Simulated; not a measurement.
Runs of the program on YbSn3. It takes space group Pm-3m (No. 221, cubic). Conventional cell: a = 4.861 Å, b = 4.861 Å, c = 4.861 Å, α = 90.00°, β = 90.00°, γ = 90.00°. Yb (site symmetry m-3m) has 12 Sn at 3.44 Å as nearest neighbours. Sn (site symmetry 4/mmm) has 4 Yb at 3.44 Å and 8 Sn at 3.44 Å as nearest neighbours.

```csv
task,level,cutoff (eV),basis error allowed,pressure (GPa),moment (μB)
band structure,PBEsol,177,0.002 eV/atom,-5.8,0.00
single point,PBEsol,191,0.001 eV/atom,-5.8,0.00
band structure,r2SCAN,177,0.002 eV/atom,-4.8,0.00
band structure,LDA,177,0.002 eV/atom,(a),0.00
```

Alike in all rows: potentials or basis all-electron LAPW, scalar-relativistic; spin collinear, ferromagnetic start; cell as given; k mesh 6 × 6 × 6; smearing fermi-dirac 0.05 eV.

Problem. Fill in the values left out.

Solution. (a) -7.3.

Caveats: an open f shell can end in a state above the lowest.

Not every run made on this cell is shown here.

Run times: 4 timed runs behind this (inputs of 4 atoms) took 37 to 89 s of wall time each, on 4 threads of Arm Neoverse V1 or Arm Neoverse V2. Of these: PBEsol single point, 37 s; r2SCAN band structure, 89 s. Each time covers all that its run computed. The hosts were shared, and the program was a development build.
